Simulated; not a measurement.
A (001) slab of TaGe2 (P6_222 (No. 180)), 4 planes, outer planes TaGe2 (top) and TaGe2 (bottom), with 12 atoms (Ta4Ge8) in a surface cell of A = 21.133 Å², as cut from the bulk:

```yaml
crystal:
  lattice:
    - [4.93988, 0.00000, 0.00000]
    - [-2.46994, 4.27806, 0.00000]
    - [0.00000, 0.00000, 21.73347]
  atoms:
    - { symbol: Ta, position: [0.50000, 0.50000, 0.34509] }
    - { symbol: Ge, position: [0.16401, 0.83599, 0.34509] }
    - { symbol: Ge, position: [0.83599, 0.16401, 0.34509] }
    - { symbol: Ta, position: [0.00000, 0.50000, 0.44836] }
    - { symbol: Ge, position: [0.67197, 0.83599, 0.44836] }
    - { symbol: Ge, position: [0.32803, 0.16401, 0.44836] }
    - { symbol: Ta, position: [0.50000, 0.00000, 0.55164] }
    - { symbol: Ge, position: [0.83599, 0.67197, 0.55164] }
    - { symbol: Ge, position: [0.16401, 0.32803, 0.55164] }
    - { symbol: Ta, position: [0.50000, 0.50000, 0.65491] }
    - { symbol: Ge, position: [0.16401, 0.83599, 0.65491] }
    - { symbol: Ge, position: [0.83599, 0.16401, 0.65491] }
```

Level of theory: DFT PBEsol, scalar-relativistic, plane waves, PAW. Settings: cutoff 420 eV, Γ-centred mesh 9×9×1 on the computed 12-atom cell, Gaussian smearing of 0.10 eV; no spin polarisation. The cell repeats along c with a dipole correction in the vacuum.

Against the same 12 atoms in the bulk, the slab as cut lies 5.989 eV higher and the relaxed slab 5.392 eV higher.

Problem. Work out the surface energy before and after relaxation.

Solution. The slab has two faces, so γ = (E_slab − N·E_bulk)/(2A), the mean of both. As cut: 5.989/(2 × 21.133) = 0.1417 eV/Å², and 1 eV/Å² = 16.02 J/m², so γ = 2.27 J/m². Relaxed: 5.392/(2 × 21.133) = 0.1276 eV/Å² = 2.04 J/m². Relaxation recovers 10 % of the cost of cutting.

Problem. What is the ideal work of this cut, per area?

Solution. Griffith's ideal work is 2γ: 4.54 J/m² if the new faces stay rigid, 4.09 J/m² if they relax. One thickness was run, 4 planes, so γ can still shift with it.

Wall time of the runs, where recorded: PBEsol single point (2 runs, 9 to 12 atoms), 20 s to 3 min each; PBEsol cell relaxation (9 atoms), 2.4 min; PBEsol relaxation (12 atoms), 22 min. They ran on one thread (processor not recorded). Launch command: `dft run input.yaml --threads 1 --pin off --max-ram 3072MiB --backend cpu --events-out ev --progress --plain --runs-dir out`. Each time covers all that its run computed. The program was a development build.
